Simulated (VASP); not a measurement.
BaO under changes of volume

One of the cells (21.428 Å³/atom); the others are scaled copies at fixed shape and fractional positions:

```
Ba O
1.0
     3.84392    0.00000    0.00000
    -1.92196    3.32894    0.00000
     0.00000    0.00000    6.69827
Ba O
2 2
Direct
  0.66667 0.33333 0.75000
  0.33333 0.66667 0.25000
  0.00000 0.00000 0.00000
  0.00000 0.00000 0.50000
```

The cell comes from a database or a generator and needn't be the stable form of this composition.

* Program: VASP 6.6.1
* Functional: PBE
* Potentials or basis: VASP PAW PBE potentials, release 64 (Ba_sv, O)
* Cutoff: 520 eV
* k mesh: 8 × 8 × 4
* Occupations: fermi-dirac, width 0.05 eV
* Spin: no spin polarisation

| volume (Å³/atom) | energy over the lowest point (meV/atom) | pressure (GPa) | gap on the mesh (eV) |
| --- | --- | --- | --- |
| 19.747 | ? | ? | ? |
| 20.168 | 17.72 | 4.6 | 2.39 |
| 20.588 | 7.70 | 2.9 | 2.38 |
| 21.428 | 0.00 | 0.0 | 2.37 |
| 21.848 | 1.50 | -1.3 | 2.37 |
| 22.268 | 6.09 | -2.4 | 2.36 |

Q: What does the run at 19.747 Å³/atom give?

A: Energy over the lowest point 32.50 meV/atom; pressure 6.5 GPa; gap on the mesh 2.39 eV.

Worked out: A Birch-Murnaghan fit of order 3 (a polynomial in V^(-2/3)) to the other rows has its minimum at 21.45 Å³/atom with B0 = V·E''(V) = 67 GPa and B' = 4.4 at fixed shape and positions, which overstates the stiffness. It gives 32.52 meV/atom at 19.747 Å³/atom, against the run's 32.50, and -dE/dV = 6.6 GPa, against 6.5. A straight line through the other rows of the gap, of slope -0.27 eV per unit of ln V, extrapolates to 2.39 eV, against the run's 2.39.

Energies are extrapolated to zero smearing.

Caveats: spin-orbit coupling is left out, which moves the levels of the heavy elements.

A mesh can miss the band edges.

Cost: 6 timed runs behind this (PBE equation of state; inputs of 4 atoms) took 85 s to 2 min of wall time each (median 1.7 min), on one MPI rank of AMD EPYC 7R43 (Zen 3). Launch command: `mpirun -np 1 vasp_std > vasp.out`. The hosts were shared with other jobs, which can slow a run.
